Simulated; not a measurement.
# NbRu: energy and pressure over a range of volumes

Aim: scale the cell of NbRu up and down at fixed shape and fractional positions, and get the equilibrium volume and bulk modulus with LAPW, PAW and all-electron datasets made for the crystal.

Computed with an electronic-structure code (DFT r²SCAN, scalar-relativistic, unless a step's input says otherwise).

1 further run of the same task is left out (it didn't finish).

## Step 1: The starting structure

Symmetry: P4/mmm, No. 123, tetragonal system. Conventional cell: a = 3.053 Å, b = 3.053 Å, c = 3.425 Å, α = 90.00°, β = 90.00°, γ = 90.00°. Nb (site symmetry 4/mmm) has 8 Ru at 2.76 Å and 4 Nb at 3.05 Å as nearest neighbours. Ru (site symmetry 4/mmm) is surrounded by 8 Nb at 2.76 Å and 4 Ru at 3.05 Å.

As a file:

```
Nb Ru
1.0
     3.05347    0.00000    0.00000
     0.00000    3.05347    0.00000
     0.00000    0.00000    3.42502
Nb Ru
1 1
Direct
  0.00000 0.00000 0.00000
  0.50000 0.50000 0.50000
```

Structure from a Materials Project entry, not relaxed further.

Atoms are numbered in the order of the input: Nb1, Ru2.

## Step 2: Volume × 0.9405, LAPW

File input.yaml:

```yaml
crystal:
  lattice:
    - [2.9916698273, 0.0, 0.0]
    - [0.0, 2.9916698273, 0.0]
    - [0.0, 0.0, 3.3556944824]
  atoms:
    - { symbol: Nb, position: [0.0, 0.0, 0.0] }
    - { symbol: Ru, position: [0.5, 0.5, 0.5] }
kpoints:
  mp_grid: { grid: [13, 13, 12] }
scf:
  occupations: { method: fermi_dirac, width: 0.03 }
hamiltonian:
  xc: r2scan
  pseudopotentials: { kind: all_electron, lapw: { basis_error: 0.00025 } }
output:
  forces: true
  stress: true
  eigenvalues: true
```

Command:

```
$ dft run input.yaml --threads 1 --pin off --max-ram 2048MiB --backend cpu --events-out ev --progress --plain --runs-dir out
```

The log of the run, cut to the lines that bear on the results:

```text
LAPW: plane waves up to 8.831 Å⁻¹, error target 2.5e-4 eV per atom; small_component_spin mean_spin; Nb in spheres of 1.323 Å, 31 of its electrons in bands, Dirac shells []; Ru in spheres of 1.377 Å, 32 of its electrons in bands, Dirac shells []
[...]
Pseudopotentials: kind: all_electron
Pseudopotential: Nb, LAPW, valence charge 31, Koelling and Harmon's equation, gaussian nucleus
Pseudopotential: Ru, LAPW, valence charge 32, Koelling and Harmon's equation, gaussian nucleus
Functional definition: r2SCAN
[...]
Crystal: 2 atoms, lattice volume = 30.034 Å³
Basis set: ecut = 297.1337806760216 eV, 345 PW (Γ), exchange–correlation at level 3
Bands: 38, of which v1, the nominal top of the filled ones, is band 32 counted from 1 (31 counted from 0)
Symmetry: 16 space group operations
Space group: P4/mmm (ITA 123), of the structure as read, at distance tolerance 3.1e-5 Å
k-points: 196 of 2028
[...]
SCF iter   1: F=—  HF=-227275.690689 eV  |F-HF|=—  |Δ(HF+E_count)|=         —  Δρ=5.68e-2  dr2=1.16e0  dr2_τ=4.53e-1  ethr=1.83e-3  ⟨swp⟩=2.0  Hψ=45137  notcnv=0
[...]
the basis was enlarged: its passes take 9.8 MiB over the memory plan, 1 of 1 planned eigensolver slots
[...]
SCF iter  11: F=-227274.924788 eV  HF=-227274.924788 eV  |F-HF|=4.37e-9  |Δ(HF+E_count)|=   2.07e-8  Δρ=4.10e-6  dr2=5.65e-9  dr2_τ=8.69e-8  ethr=1.71e-10  ⟨swp⟩=2.0  Hψ=22123  notcnv=0
[...]
SCF converged after 11 iterations
Free energy (F): -227274.924788 eV
[...]
E sigma→0 (E₀):  -227274.921695 eV
Entropy (-TS):   -0.006188 eV (-3.094 meV/atom)
Fermi energy:    24.328998 eV
[...]
--- Forces (eV/Å), atoms counted from 1 ---
  atom   1  Nb    -0.00000000     0.00000000     0.00000000
  atom   2  Ru    -0.00000000     0.00000000     0.00000000
[...]
--- Stress (GPa, compression-positive) ---
       14.018717       0.000000       0.000000
        0.000000      14.018717       0.000000
        0.000000       0.000000      12.628868
  P = ⅓ Tr σ = 13.5554 GPa (135.554 kbar)
--- Band table (eV; the first three rows and the last of 196) ---
[...]
```

It took 1.9 min on 1 thread of Arm Neoverse V1, shared host; peak memory 1 GiB.

This run gives: pressure 13.56 GPa; no gap.

## Step 3: Volume × 0.9405, PAW

input.yaml, as its differences from that of step 2:

```diff
@@ -14,3 +14,3 @@
   xc: r2scan
-  pseudopotentials: { kind: all_electron, lapw: { basis_error: 0.00025 } }
+  pseudopotentials: { kind: paw }
 output:
@@ -19 +19,2 @@
   eigenvalues: true
+  efg: { contact_densities: true }
```

Command:

```
$ dft run input.yaml --threads 1 --pin off --max-ram 2048MiB --backend cpu --events-out ev --progress --plain --runs-dir out
```

The log of the run, cut to the lines that bear on the results:

```text
Nb, Ru: output.efg is read without spin–orbit coupling, which moves field gradients at and beside such atoms by some per cent and up to a factor of two; PAW files take it under magnetization.noncollinear and magnetization.spin_orbit
[...]
Pseudopotentials: kind: paw
Pseudopotential: Nb, paw, valence charge 13, recommended cutoff 500 eV (meta_gga)
Pseudopotential: Ru, paw, valence charge 16, recommended cutoff 500 eV (meta_gga)
[... 1 set-up line as earlier in the session ...]
[...]
Crystal: 2 atoms, lattice volume = 30.034 Å³
Basis set: ecut = 500 eV, 773 PW (Γ), exchange–correlation on 96×96×100 points (64 copies of the dense FFT grid, shifted against one another)
Bands: 19, of which v1, the nominal top of the filled ones, is band 15 counted from 1 (14 counted from 0)
[... 2 set-up lines as earlier in the session ...]
[...]
  atom   1  Nb     0.00000000     0.00000000     0.00000000
  atom   2  Ru     0.00000000    -0.00000000     0.00000000
[...]
--- Stress (GPa, compression-positive) ---
       14.000513       0.000000       0.000000
        0.000000      14.000513       0.000000
        0.000000       0.000000      12.637179
  P = ⅓ Tr σ = 13.5461 GPa (135.461 kbar)
--- PAW observables at the nuclei: V_zz in 10²¹ V/m², potentials from the cell's mean, atoms counted from 1 ---
  atom   1  Nb V_zz =    -0.023934   η = 0.0000   by run symmetry: allowed
            electrostatic potential = -6147.738729 V   contact ρ = 540540.565943 e/Å³
  atom   2  Ru V_zz =    +4.354146   η = 0.0000   by run symmetry: allowed
            electrostatic potential = -6803.867229 V   contact ρ = 719006.374775 e/Å³
--- Band table (eV; the first three rows and the last of 196) ---
  k-point 0: bands = ["-53.0553", "-35.1713", "-22.3033", "-22.2160", "-22.2160", "-10.3990", "-10.1928", "-10.1928", "14.0569", "15.6949", "15.9553", "19.4557", "19.4557", "20.4849", "22.3592", "23.9068", "26.0847", "26.2337", "26.2337"]
[...]
```

It took 18 s on 1 thread of Arm Neoverse V1, shared host; peak memory 0.48 GiB.

Read from it: pressure 13.55 GPa; no gap; Vzz Nb1 -0.02 (η = 0.00), Ru2 4.35 (η = 0.00) (10²¹ V/m²).

## Step 4: Volume × 0.9405, crystal datasets

input.yaml, as its differences from that of step 3:

```diff
@@ -14,3 +14,3 @@
   xc: r2scan
-  pseudopotentials: { kind: paw }
+  pseudopotentials: { kind: all_electron, datasets: crystal }
 output:
```

Command:

```
$ dft run input.yaml --threads 1 --pin off --max-ram 2048MiB --backend cpu --events-out ev --progress --plain --runs-dir out
```

The log of the run, cut to the lines that bear on the results:

```text
[...]
band count auto-derived: 21 (N_el = 29.0; filled up to band 15; 19 by the electrons, moments and atoms)
Nb, Ru: output.efg is read without spin–orbit coupling, which moves field gradients at and beside such atoms by some per cent and up to a factor of two; PAW files take it under magnetization.noncollinear and magnetization.spin_orbit
[...]
[... 1 set-up line as earlier in the session ...]
Pseudopotential: Nb, paw, valence charge 13, recommended cutoff 260 eV (normal), Koelling and Harmon's equation, gaussian nucleus
Pseudopotential: Ru, paw, valence charge 16, recommended cutoff 260 eV (normal), Koelling and Harmon's equation, gaussian nucleus
[... 1 set-up line as earlier in the session ...]
[...]
Crystal: 2 atoms, lattice volume = 30.034 Å³
Basis set: ecut = 260 eV, 277 PW (Γ), exchange–correlation on 72×72×72 points (27 copies of the dense FFT grid, shifted against one another)
[...]
  atom   1  Nb    -0.00000000     0.00000000     0.00000000
  atom   2  Ru     0.00000000     0.00000000     0.00000000
[...]
--- Stress (GPa, compression-positive) ---
       14.016679       0.000000       0.000000
        0.000000      14.016679       0.000000
        0.000000       0.000000      12.629157
  P = ⅓ Tr σ = 13.5542 GPa (135.542 kbar)
--- PAW observables at the nuclei: V_zz in 10²¹ V/m², potentials from the cell's mean, atoms counted from 1 ---
  atom   1  Nb V_zz =    -0.029514   η = 0.0000   by run symmetry: allowed
            electrostatic potential = -6148.603980 V   contact ρ = 540143.075522 e/Å³
  atom   2  Ru V_zz =    +4.684790   η = 0.0000   by run symmetry: allowed
            electrostatic potential = -6804.629843 V   contact ρ = 718386.626027 e/Å³
--- Band table (eV; the first three rows and the last of 196) ---
  k-point 0: bands = ["-50.7556", "-32.8615", "-20.0023", "-19.9149", "-19.9149", "-8.0929", "-7.8860", "-7.8860", "16.3574", "17.9985", "18.2589", "21.7599", "21.7599", "22.7890", "24.6634", "26.2102", "28.3884", "28.5370", "28.5370"]
[...]
```

Run time: 48 s. Hardware: 1 thread of Arm Neoverse V1, shared host; peak memory 0.83 GiB.

Result: pressure 13.55 GPa; no gap; Vzz Nb1 -0.03 (η = 0.00), Ru2 4.68 (η = 0.00) (10²¹ V/m²).

## Step 5: Volume × 0.98, LAPW

File input.yaml:

```yaml
crystal:
  lattice:
    - [3.0329791162, 0.0, 0.0]
    - [0.0, 3.0329791162, 0.0]
    - [0.0, 0.0, 3.4020302617]
  atoms:
    - { symbol: Nb, position: [0.0, 0.0, 0.0] }
    - { symbol: Ru, position: [0.5, 0.5, 0.5] }
kpoints:
  mp_grid: { grid: [13, 13, 12] }
scf:
  occupations: { method: fermi_dirac, width: 0.03 }
hamiltonian:
  xc: r2scan
  pseudopotentials: { kind: all_electron, lapw: { basis_error: 0.00025 } }
output:
  forces: true
  stress: true
  eigenvalues: true
```

Command:

```
$ dft run input.yaml --threads 1 --pin off --max-ram 2048MiB --backend cpu --events-out ev --progress --plain --runs-dir out
```

The log of the run, cut to the lines that bear on the results:

```text
LAPW: plane waves up to 8.706 Å⁻¹, error target 2.5e-4 eV per atom; small_component_spin mean_spin; Nb in spheres of 1.342 Å, 31 of its electrons in bands, Dirac shells []; Ru in spheres of 1.395 Å, 26 of its electrons in bands, Dirac shells []
[...]
[... 2 set-up lines as earlier in the session ...]
Pseudopotential: Ru, LAPW, valence charge 26, Koelling and Harmon's equation, gaussian nucleus
[... 1 set-up line as earlier in the session ...]
[...]
Crystal: 2 atoms, lattice volume = 31.295 Å³
Basis set: ecut = 288.80452105684407 eV, 345 PW (Γ), exchange–correlation at level 3
Bands: 35, of which v1, the nominal top of the filled ones, is band 29 counted from 1 (28 counted from 0)
[... 1 set-up line as earlier in the session ...]
Space group: P4/mmm (ITA 123), of the structure as read, at distance tolerance 3.2e-5 Å
k-points: 196 of 2028
[...]
the basis was enlarged: its passes take 9.9 MiB over the memory plan, 1 of 1 planned eigensolver slots
[...]
SCF iter  12: F=-227274.984480 eV  HF=-227274.984480 eV  |F-HF|=1.25e-8  |Δ(HF+E_count)|=   6.34e-9  Δρ=3.35e-6  dr2=6.60e-9  dr2_τ=1.09e-8  ethr=6.01e-11  ⟨swp⟩=2.0  Hψ=20167  notcnv=0
[...]
SCF converged after 12 iterations
Free energy (F): -227274.984480 eV
[...]
E sigma→0 (E₀):  -227274.981335 eV
Entropy (-TS):   -0.006290 eV (-3.145 meV/atom)
Fermi energy:    23.196584 eV
[...]
--- Forces (eV/Å), atoms counted from 1 ---
  atom   1  Nb    -0.00000000     0.00000000     0.00000000
  atom   2  Ru    -0.00000000    -0.00000000     0.00000000
[...]
--- Stress (GPa, compression-positive) ---
        2.422186       0.000000       0.000000
        0.000000       2.422186       0.000000
        0.000000       0.000000       1.169767
  P = ⅓ Tr σ = 2.0047 GPa (20.047 kbar)
--- Band table (eV; the first three rows and the last of 196) ---
[...]
```

Wall time 1.8 min (1 thread of Arm Neoverse V1, shared host); peak memory 0.99 GiB.

Read from it: pressure 2.00 GPa; no gap.

## Step 6: Volume × 0.98, PAW

input.yaml, as its differences from that of step 5:

```diff
@@ -14,3 +14,3 @@
   xc: r2scan
-  pseudopotentials: { kind: all_electron, lapw: { basis_error: 0.00025 } }
+  pseudopotentials: { kind: paw }
 output:
@@ -19 +19,2 @@
   eigenvalues: true
+  efg: { contact_densities: true }
```

Command:

```
$ dft run input.yaml --threads 1 --pin off --max-ram 2048MiB --backend cpu --events-out ev --progress --plain --runs-dir out
```

The log of the run, cut to the lines that bear on the results:

```text
Nb, Ru: output.efg is read without spin–orbit coupling, which moves field gradients at and beside such atoms by some per cent and up to a factor of two; PAW files take it under magnetization.noncollinear and magnetization.spin_orbit
[...]
[... 4 set-up lines as earlier in the session ...]
[...]
Crystal: 2 atoms, lattice volume = 31.295 Å³
Basis set: ecut = 500 eV, 805 PW (Γ), exchange–correlation on 96×96×100 points (64 copies of the dense FFT grid, shifted against one another)
Bands: 19, of which v1, the nominal top of the filled ones, is band 15 counted from 1 (14 counted from 0)
[... 2 set-up lines as earlier in the session ...]
[...]
  atom   1  Nb     0.00000000     0.00000000     0.00000000
  atom   2  Ru     0.00000000     0.00000000     0.00000000
[...]
--- Stress (GPa, compression-positive) ---
        2.410017       0.000000       0.000000
        0.000000       2.410017       0.000000
        0.000000       0.000000       1.177188
  P = ⅓ Tr σ = 1.9991 GPa (19.991 kbar)
--- PAW observables at the nuclei: V_zz in 10²¹ V/m², potentials from the cell's mean, atoms counted from 1 ---
  atom   1  Nb V_zz =    -0.055331   η = 0.0000   by run symmetry: allowed
            electrostatic potential = -6146.419782 V   contact ρ = 540538.837390 e/Å³
  atom   2  Ru V_zz =    +3.691976   η = 0.0000   by run symmetry: allowed
            electrostatic potential = -6802.701224 V   contact ρ = 719002.919777 e/Å³
--- Band table (eV; the first three rows and the last of 196) ---
  k-point 0: bands = ["-54.0361", "-36.2715", "-23.2639", "-23.1963", "-23.1963", "-11.4947", "-11.3129", "-11.3129", "13.1716", "15.0143", "15.2582", "18.5528", "18.5528", "19.5201", "21.3266", "22.7831", "24.8279", "24.9628", "24.9628"]
[...]
```

Wall time 17 s (1 thread of Arm Neoverse V1, shared host); peak memory 0.49 GiB.

Result: pressure 2.00 GPa; no gap; Vzz Nb1 -0.06 (η = 0.00), Ru2 3.69 (η = 0.00) (10²¹ V/m²).

[end of part 1 of 2]
